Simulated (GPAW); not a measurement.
# HfSeS (P3m1) in GPAW: phonons with PBE

Aim: the phonons of HfSeS with PBE.

Everything below comes from runs of GPAW 26.7.0. Logs are shortened: lines on timing, memory, paths and dates and some standing lists are left out, and cuts for length are marked. The log counts tension as positive stress, the text compression.

## 1. The structure

Symmetry: P3m1, No. 156, trigonal system. The conventional cell has a = 3.702 Å, b = 3.702 Å, c = 6.283 Å, α = 90.00°, β = 90.00°, γ = 120.00°. Around Hf (site symmetry 3m) lie 3 S at 2.54 Å and 3 Se at 2.67 Å. Se (site symmetry 3m) is surrounded by 3 Hf at 2.67 Å. S (site symmetry 3m) has 3 Hf at 2.54 Å as nearest neighbours.

The cell comes from a database or a generator and needn't be the stable form of this composition.

## 2. Phonons, PBE

Input file run.py:

```python
import json
import numpy as np
from ase import Atoms
from ase.constraints import FixSymmetry
from ase.io import read, write
from ase.optimize import BFGS
from phonopy import Phonopy
from phonopy.structure.atoms import PhonopyAtoms
from gpaw import GPAW, PW

atoms = read('POSCAR')

calc = GPAW(mode=PW(510),
            xc='PBE',
            kpts={'size': (6, 6, 3), 'gamma': True},
            occupations={'name': 'fermi-dirac', 'width': 0.05},
            nbands=24,
            convergence={'density': 1e-06, 'eigenstates': 1e-09},
            maxiter=150,
            txt='gpaw.txt')
atoms.calc = calc
atoms.set_constraint(FixSymmetry(atoms))
BFGS(atoms, trajectory='relax.traj', logfile='-').run(fmax=0.005, steps=40)
atoms.set_constraint()
energy = atoms.get_potential_energy()
forces = atoms.get_forces()
stress = atoms.get_stress()
calc.write('gs.gpw')
write('result.traj', atoms)
print('Cell:', atoms.cell.cellpar().round(4))
print(atoms.get_scaled_positions().round(5))

def force_constants(scale):
    unit = PhonopyAtoms(symbols=atoms.get_chemical_symbols(), cell=atoms.cell[:] * scale**(1 / 3),
                        scaled_positions=atoms.get_scaled_positions())
    ph = Phonopy(unit, supercell_matrix=np.diag([1, 1, 1]), primitive_matrix=np.eye(3), symprec=1e-4)
    ph.generate_displacements(distance=0.01)
    forces = []
    for i, sc in enumerate(ph.supercells_with_displacements):
        a = Atoms(sc.symbols, cell=sc.cell, scaled_positions=sc.scaled_positions, pbc=True)
        c = GPAW(mode=PW(510),
                 xc='PBE',
                 kpts={'size': (6, 6, 3), 'gamma': True},
                 occupations={'name': 'fermi-dirac', 'width': 0.05},
                 nbands=24,
                 convergence={'density': 1e-06, 'eigenstates': 1e-09},
                 maxiter=150,
                 txt=f'disp-{scale:.3f}-{i:02d}.txt')
        a.calc = c
        f = a.get_forces()
        forces.append(f - f.mean(axis=0))
        print(f'displacement {i}: drift', f.mean(axis=0).round(5), flush=True)
    ph.forces = forces
    ph.produce_force_constants()
    ph.symmetrize_force_constants()
    return ph

qpoints = [[0.0, 0.0, 0.0]]
results = {}
for scale in [1.0]:
    ph = force_constants(scale)
    ph.run_qpoints(qpoints)
    nu = ph.qpoints.frequencies * 33.35641  # THz to cm^-1
    results[f'{scale:.3f}'] = nu.tolist()
    for qp, f in zip(qpoints, nu):
        print(scale, np.round(qp, 4), f.round(2))
json.dump(results, open('phonons.json', 'w'))
```

Input file POSCAR:

```
HfSeS
1.0
    3.7020407655      0.0000000000      0.0000000000
   -1.8510203828      3.2060613488      0.0000000000
    0.0000000000      0.0000000000      6.2831612907
Hf Se S
1 1 1
Direct
    0.0000000000      0.0000000000      0.9881210900
    0.3333333333      0.6666666667      0.2424842600
    0.6666666667      0.3333333333      0.7693946500
```

Potentials or basis: GPAW PAW data sets (gpaw-data 1.2.1), pw.

Started as:

```sh
$ OMP_NUM_THREADS=1 python run.py
```

gpaw.txt:

```text
__  _  _
 | _ |_)|_||  |
 |__||  | ||/\| - 26.7.0

Input parameters:
  mode=PW(ecut=510.0),
  convergence={'density': 1e-06, 'eigenstates': 1e-09},
  kpts=MonkhorstPack(size=(6, 6, 3), gamma=True),
  maxiter=150,
  nbands=24,
  occupations=Occupations(name='fermi-dirac', width=0.05),
  xc=XC(name='PBE')

Diagonalizing LCAO Hamiltonian
Converting LCAO to pw mode

       Hf
            S

        Se

Atoms  # Å, Bohr magnetons
|   | symbol |        x |        y |        z |    initial magnetic moments |
|---|--------|----------|----------|----------|-----------------------------|
| 0 |     Hf | 0.000000 | 0.000000 | 6.208524 | ( 0.0000,  0.0000,  0.0000) |
| 1 |     Se | 0.000000 | 2.137374 | 1.523568 | ( 0.0000,  0.0000,  0.0000) |
| 2 |      S | 1.851020 | 1.068687 | 4.834231 | ( 0.0000,  0.0000,  0.0000) |

Unit cell  # Å
| periodic |         x |        y |        z |  lengths |     angles |
|----------|-----------|----------|----------|----------|------------|
|      yes |  3.702041 | 0.000000 | 0.000000 | 3.702041 |  90.000000 |
|      yes | -1.851020 | 3.206061 | 0.000000 | 3.702041 |  90.000000 |
|      yes |  0.000000 | 0.000000 | 6.283161 | 6.283161 | 120.000000 |

Number of symmetries: 6
Symmetry operations  # r_c * U_cc + t_c -> r_c
|   | kind |            matrix            |
|---|------|------------------------------|
| 0 |  σ   |  1, 1, 0,  0,-1, 0,  0, 0, 1 |
| 1 |  E   |  1, 0, 0,  0, 1, 0,  0, 0, 1 |
| 2 |  C3  |  0, 1, 0, -1,-1, 0,  0, 0, 1 |
| 3 |  σ   |  0,-1, 0, -1, 0, 0,  0, 0, 1 |
| 4 |  σ   | -1, 0, 0,  1, 1, 0,  0, 0, 1 |
| 5 |  C3  | -1,-1, 0,  1, 0, 0,  0, 0, 1 |

BZ-sampling:
  Number of BZ points: 108
  Number of IBZ points: 17

  Monkhorst-Pack size: [6, 6, 3]
  Monkhorst-Pack shift: [0.08333333333333333, 0.08333333333333333, 0.0]

K-points  # in reciprocal-cell coordinates
|     |                                coordinates |     weight |
|-----|--------------------------------------------|------------|
|   0 | (  0.00000000,   0.00000000,   0.00000000) | 0.00925926 |
|   1 | (  0.00000000,   0.00000000,   0.33333333) | 0.01851852 |
|   2 | (  0.16666667,   0.00000000,  -0.33333333) | 0.05555556 |
|   3 | (  0.16666667,   0.00000000,   0.00000000) | 0.05555556 |
|   4 | (  0.16666667,   0.00000000,   0.33333333) | 0.05555556 |
|   5 | (  0.33333333,  -0.16666667,   0.00000000) | 0.05555556 |
|   6 | (  0.33333333,  -0.16666667,   0.33333333) | 0.11111111 |
|   7 | (  0.33333333,   0.00000000,  -0.33333333) | 0.05555556 |
|   8 | (  0.33333333,   0.00000000,   0.00000000) | 0.05555556 |
|   9 | (  0.33333333,   0.00000000,   0.33333333) | 0.05555556 |
| ... |                                            |            |
|  16 | (  0.50000000,   0.50000000,   0.33333333) | 0.05555556 |

Plane wave coefficients: 1971
Cutoff: 510.0 eV

Spin-components: 1 (collinear spins)
Bands:           24
Projectors:      16
Spin-degeneracy: 2
Datatype:        complex128

Parallelization:
  kpt:    1
  domain: 1
  band:   1

Density:
  Valence electrons: 24.0
  Components: 1
  Grid points: [20 20 35]
  Charge: 0.0  # |e|

Potential:
  Grid points: [20 20 35]

species:
  Hf:
    name:    Hafnium
    Z:       72.0
    valence: 12
    core:    60
    charge:  0.0  # [|e|]
    compensation charges:
      type: gauss
      rc: 0.41  # [Å]
      lmax: 2
    cutoffs:
      filter: 2.36  # [Å]
      core: 4.02  # [Å]
    projectors
    | kind |    occ | energy [eV] | rcut [Å] |
    |------|--------|-------------|----------|
    |   5s |  2.000 |     -66.831 |    1.397 |
    |   6s |  2.000 |      -5.097 |    1.397 |
    |   5p |  6.000 |     -35.599 |    1.307 |
    |   6p |  0.000 |      -1.401 |    1.307 |
    |   5d |  2.000 |      -2.699 |    1.334 |
    |    d |        |      24.513 |    1.334 |

    Using partial waves for Hf as LCAO basis

  Se:
    name:    Selenium
    Z:       34.0
    valence: 6
    core:    28
    charge:  0.0  # [|e|]
    compensation charges:
      type: gauss
      rc: 0.27  # [Å]
      lmax: 2
    cutoffs:
      filter: 1.77  # [Å]
      core: 2.67  # [Å]
    projectors
    | kind |    occ | energy [eV] | rcut [Å] |
    |------|--------|-------------|----------|
    |   4s |  2.000 |     -17.277 |    0.847 |
    |   4p |  4.000 |      -6.512 |    1.005 |
    |    s |        |       9.935 |    0.847 |
    |    p |        |      20.699 |    1.005 |
    |    d |        |       0.000 |    0.847 |

    Using partial waves for Se as LCAO basis

  S:
    name:    Sulfur
    Z:       16.0
    valence: 6
    core:    10
    charge:  0.0  # [|e|]
    compensation charges:
      type: gauss
      rc: 0.24  # [Å]
      lmax: 2
    cutoffs:
      filter: 1.77  # [Å]
      core: 1.66  # [Å]
    projectors
    | kind |    occ | energy [eV] | rcut [Å] |
    |------|--------|-------------|----------|
    |   3s |  2.000 |     -17.254 |    0.974 |
    |   3p |  4.000 |      -7.008 |    0.979 |
    |    s |        |       9.957 |    0.974 |
    |    p |        |      20.203 |    0.979 |
    |    d |        |       0.000 |    0.900 |

    Using partial waves for S as LCAO basis

Reference energy: -486847.267303  # eV

eigensolver:
  PPCG
  Converge bands: occupied
  niter=2

density mixing:
  MSR1-Mixer
  Pratt-step length: 0.05
  Maximum mixing coefficient: 0.75
  Old densities: 10
  SVD Regularization: 0.005
  Good broyden scale: 1.0
  Trust region scale: 1.0
  Backstep threshold: 4.0
  History deletion threshold: 6.0
  Fourier metric: weight=20.0, sigma=0.015

occupation numbers:
  Fermi-Dirac:
    width: 0.0500  # eV

poisson solver:
  ecut: 4080.0  # eV

xc functional:
  name: PBE with 2 nearest neighbor stencil

convergence criteria:
- Maximum integral of absolute [dens]ity change: 1e-06 electrons / valence electron
- Maximum integral of absolute [eigenst]ate change: 1e-09 eV^2 / valence electron
- Maximum [total energy] change in last 3 cyles: 0.0005 eV / valence electron
maximum number of iterations: 150

SCF iterations
|iter     | |      energy | eigst |  dens |
|---------|-|-------------|-------|-------|
|iter:   1| |  -20.120541 | -0.16 |       |
|iter:   2| |  -19.960304 | -2.05 | -1.04 |
|iter:   3| |  -19.452580 | -1.49 | -1.09 |
|iter:   4| |  -19.455408 | -2.69 | -1.60 |
|iter:   5| |  -19.455178c| -3.42 | -1.88 |
|iter:   6| |  -19.453443c| -3.76 | -2.11 |
|iter:   7| |  -19.453441c| -5.20 | -3.16 |
|iter:   8| |  -19.453434c| -6.30 | -3.44 |
|iter:   9| |  -19.453435c| -7.25 | -3.89 |
|iter:  10| |  -19.453435c| -8.46 | -4.61 |
|iter:  11| |  -19.453435c| -9.81c| -5.36 |
|iter:  12| |  -19.453435c|-10.27c| -6.04c|

Converged in 12 steps
Energy contributions relative to reference atoms: (reference = -486847.267303)

Energy contributions:
  Kinetic:          24.426828
  Coulomb:         -26.212617
  Zero:             -0.370807
  External:          0.000000
  Xc:              -17.296828
  Entropy:          -0.000021
  Spinorbit:         0.000000
  ----------------------------
  Free energy:     -19.453445
  Extrapolated:    -19.453435

dipole moment: (-7.230882, -11.357652, 21.053420)  # |e|*Ang

Fermi level: 5.571
Eigenvalues  # (at kpt = [0.000, 0.000, 0.000])
| band index |      eig [eV] | occ [0-2] |
|------------|---------------|-----------|
|          0 |       -57.116 |     2.000 |
|        ... |               |           |
|          4 |        -8.145 |     2.000 |
|          5 |        -6.688 |     2.000 |
|          6 |         0.379 |     2.000 |
|          7 |         2.243 |     2.000 |
|          8 |         2.243 |     2.000 |
|          9 |         4.850 |     2.000 |
[... 8 lines left out ...]
|         18 |        10.683 |     0.000 |
|         19 |        14.394 |     0.000 |
|        ... |               |           |
|         23 |        18.461 |     0.000 |
[... 167 lines left out ...]
Fermi level: 5.581
Eigenvalues  # (at kpt = [0.000, 0.000, 0.000])
| band index |      eig [eV] | occ [0-2] |
|------------|---------------|-----------|
|          0 |       -57.145 |     2.000 |
|        ... |               |           |
|          4 |        -8.089 |     2.000 |
|          5 |        -6.673 |     2.000 |
|          6 |         0.376 |     2.000 |
|          7 |         2.329 |     2.000 |
|          8 |         2.329 |     2.000 |
|          9 |         4.867 |     2.000 |
[... 8 lines left out ...]
|         18 |        10.686 |     0.000 |
|         19 |        14.409 |     0.000 |
|        ... |               |           |
|         23 |        18.326 |     0.000 |

Gap: 0.755 eV
Transition (v -> c):
  (s=0, k=0, n=11, [0.00, 0.00, 0.00]) -> (s=0, k=16, n=12, [0.50, 0.50, 0.33])
Direct/indirect transitions are different
Direct gap: 1.591 eV
Transition at: (s=0, k=0, n=11, [0.00, 0.00, 0.00])

Forces  # eV/Ang
|        x |       y |        z |
|----------|---------|----------|
| -0.00000 | 0.00000 |  0.05162 |  # Hf   0
|  0.00000 | 0.00000 | -0.01368 |  # Se   1
| -0.00000 | 0.00000 | -0.03796 |  # S    2

       Hf
            S

        Se

Atoms  # Å, Bohr magnetons
|   | symbol |        x |        y |        z |    initial magnetic moments |
|---|--------|----------|----------|----------|-----------------------------|
| 0 |     Hf | 0.000000 | 0.000000 | 6.204806 | ( 0.0000,  0.0000,  0.0000) |
| 1 |     Se | 0.000000 | 2.137374 | 1.548519 | ( 0.0000,  0.0000,  0.0000) |
| 2 |      S | 1.851020 | 1.068687 | 4.812998 | ( 0.0000,  0.0000,  0.0000) |

Unit cell  # Å
| periodic |         x |        y |        z |  lengths |     angles |
|----------|-----------|----------|----------|----------|------------|
|      yes |  3.702041 | 0.000000 | 0.000000 | 3.702041 |  90.000000 |
|      yes | -1.851020 | 3.206061 | 0.000000 | 3.702041 |  90.000000 |
|      yes |  0.000000 | 0.000000 | 6.283161 | 6.283161 | 120.000000 |

convergence criteria:
- Maximum integral of absolute [dens]ity change: 1e-06 electrons / valence electron
- Maximum integral of absolute [eigenst]ate change: 1e-09 eV^2 / valence electron
- Maximum [total energy] change in last 3 cyles: 0.0005 eV / valence electron
maximum number of iterations: 150

SCF iterations
|iter     | |      energy | eigst |  dens |
|---------|-|-------------|-------|-------|
|iter:   1| |  -19.459941c| -4.97 |       |
|iter:   2| |  -19.459934c| -6.99 | -3.52 |
|iter:   3| |  -19.459920c| -6.58 | -3.61 |
|iter:   4| |  -19.459919c| -7.07 | -4.06 |
|iter:   5| |  -19.459919c| -7.66 | -4.47 |
|iter:   6| |  -19.459919c| -8.87 | -4.70 |
|iter:   7| |  -19.459919c| -9.18c| -4.98 |
|iter:   8| |  -19.459919c| -9.89c| -5.62 |
|iter:   9| |  -19.459919c|-10.28c| -6.01c|

Converged in 9 steps
Energy contributions relative to reference atoms: (reference = -486847.267303)

Energy contributions:
  Kinetic:          21.807630
  Coulomb:         -24.004661
  Zero:             -0.370573
  External:          0.000000
  Xc:              -16.892294
  Entropy:          -0.000040
  Spinorbit:         0.000000
  ----------------------------
  Free energy:     -19.459939
  Extrapolated:    -19.459919
[... 98 lines left out ...]
Fermi level: 5.576
Eigenvalues  # (at kpt = [0.000, 0.000, 0.000])
| band index |      eig [eV] | occ [0-2] |
|------------|---------------|-----------|
|          0 |       -57.148 |     2.000 |
|        ... |               |           |
|          4 |        -8.085 |     2.000 |
|          5 |        -6.672 |     2.000 |
|          6 |         0.377 |     2.000 |
|          7 |         2.342 |     2.000 |
|          8 |         2.342 |     2.000 |
|          9 |         4.870 |     2.000 |
[... 8 lines left out ...]
|         18 |        10.682 |     0.000 |
|         19 |        14.409 |     0.000 |
|        ... |               |           |
|         23 |        18.319 |     0.000 |

Gap: 0.757 eV
Transition (v -> c):
  (s=0, k=0, n=11, [0.00, 0.00, 0.00]) -> (s=0, k=16, n=12, [0.50, 0.50, 0.33])
Direct/indirect transitions are different
Direct gap: 1.598 eV
Transition at: (s=0, k=0, n=11, [0.00, 0.00, 0.00])

Forces  # eV/Ang
|        x |       y |        z |
|----------|---------|----------|
| -0.00000 | 0.00000 |  0.00137 |  # Hf   0
|  0.00000 | 0.00000 | -0.00177 |  # Se   1
| -0.00000 | 0.00000 |  0.00040 |  # S    2

Stress tensor  # eV/Ang^3
|         x |         y |         z |
|-----------|-----------|-----------|
| -0.004577 |  0.000000 |  0.000000 |
|  0.000000 | -0.004577 | -0.000000 |
|  0.000000 | -0.000000 | -0.004826 |

# Writing to gs.gpw (mode='')
```

Wall time 6.3 min (1 thread of Arm Neoverse V1, shared host); peak memory 0.4 GiB.

Results:

| Quantity | Value |
| --- | --- |
| Free energy | -19.4600 eV |
| Pressure after relaxing | 0.7 GPa |
| Band gap on the k mesh | 0.76 eV, indirect (least direct gap 1.60 eV) |
| Highest phonon frequency at Γ, LO-TO splitting left out | 296 cm⁻¹ |

Final structure:
```cif
data_structure
_symmetry_space_group_name_H-M 'P 1'
_symmetry_Int_Tables_number 1
_cell_length_a 3.7020
_cell_length_b 3.7020
_cell_length_c 6.2832
_cell_angle_alpha 90.000
_cell_angle_beta 90.000
_cell_angle_gamma 120.000
_cell_volume 74.57
loop_
_atom_site_label
_atom_site_type_symbol
_atom_site_fract_x
_atom_site_fract_y
_atom_site_fract_z
_atom_site_occupancy
Hf1 Hf 0.00000 0.00000 0.98778 1
Se1 Se 0.33333 0.66667 0.24643 1
S1 S 0.66667 0.33333 0.76579 1
```

Phonon frequencies in cm⁻¹ (negative: imaginary):
| q point | frequencies |
| --- | --- |
| (0.000, 0.000, 0.000) | 0 0 0 99 99 216 218 218 296 |

Caveat: the cutoff is short for stress and forces, so pressures can be off by a GPa or more; the LO-TO splitting is left out; spin-orbit coupling is left out, which moves the levels of the heavy elements; an odd mesh through Γ misses points on the zone boundary, where band edges often lie; this functional lacks dispersion, which binds the layers, so the pressure and a relaxed spacing across them are unreliable.
